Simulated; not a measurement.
## Mg3Fe: the effect of target pressure

Crystal: Mg3Fe.

```
Fe Mg
1.0
     2.93339    0.00000    0.00000
     0.00000    4.66957    0.00000
     0.00000    0.00000    5.14882
Fe Mg
1 3
Direct
  0.00000 0.00000 0.15881
  0.00000 0.50000 0.85784
  0.50000 0.50000 0.32017
  0.50000 0.00000 0.66317
```

The cell comes from a database or a generator and needn't be the stable form of this composition.

Alike in all runs:

```yaml
Program: an electronic-structure code
Task: relaxation of cell and atoms
Functional: r2SCAN
Potentials_or_basis: built-in PAW
Cutoff: "500 eV (not typed: the program's choice for these potentials)"
k_mesh: 9 × 6 × 5
Occupations: fermi-dirac, width 0.05 eV
Spin: collinear spin, ferromagnetic start
Starting_moments: "[3.0, 0.0, 0.0, 0.0] μB"
```

Each run relaxes the cell or the atoms first.

```tsv
target pressure	relaxed volume (Å³/atom)	moment (μB)
0 GPa	?	?
2 GPa	18.11	2.62
5 GPa	17.28	2.55
10 GPa	16.21	2.48
20 GPa	14.73	2.38
```

What does the run with target pressure 0 GPa give?

Relaxed volume 18.79 Å³/atom; moment 2.66 μB.

Worked out: In Murnaghan's law V^(-B') rises as a straight line in P. The other rows fit best with B' = 3.6, V0 = 18.78 Å³/atom and B0 = 52 GPa, which gives 18.78 Å³/atom at 0 GPa, against the run's 18.79. A parabola through the other rows of the moment, of slope -0.0229 μB per GPa there, extrapolates to 2.66 μB, against the run's 2.66.

Caveats: the magnetic or orbital state may not be the lowest; the plane-wave basis is chosen anew once the cell has moved, so the energies of steps on either side of that aren't comparable; the PAW data sets come from PBE, with cores solved anew for the run's functional, which leaves a small shift of forces and pressure; the volume moved by over 15 % (some runs).

Cost: 5 timed runs behind this (r2SCAN cell relaxation; inputs of 4 atoms) took 3.5 to 7.8 min of wall time each (median 4.5 min), on 2 threads of Intel Xeon Platinum 8488C (Sapphire Rapids). Launch command: `dft run input.yaml --threads 2 --pin off --max-ram 5632MiB --backend cpu --events-out ev --progress --plain --runs-dir out`. The hosts were shared with other jobs. The program was a development build.
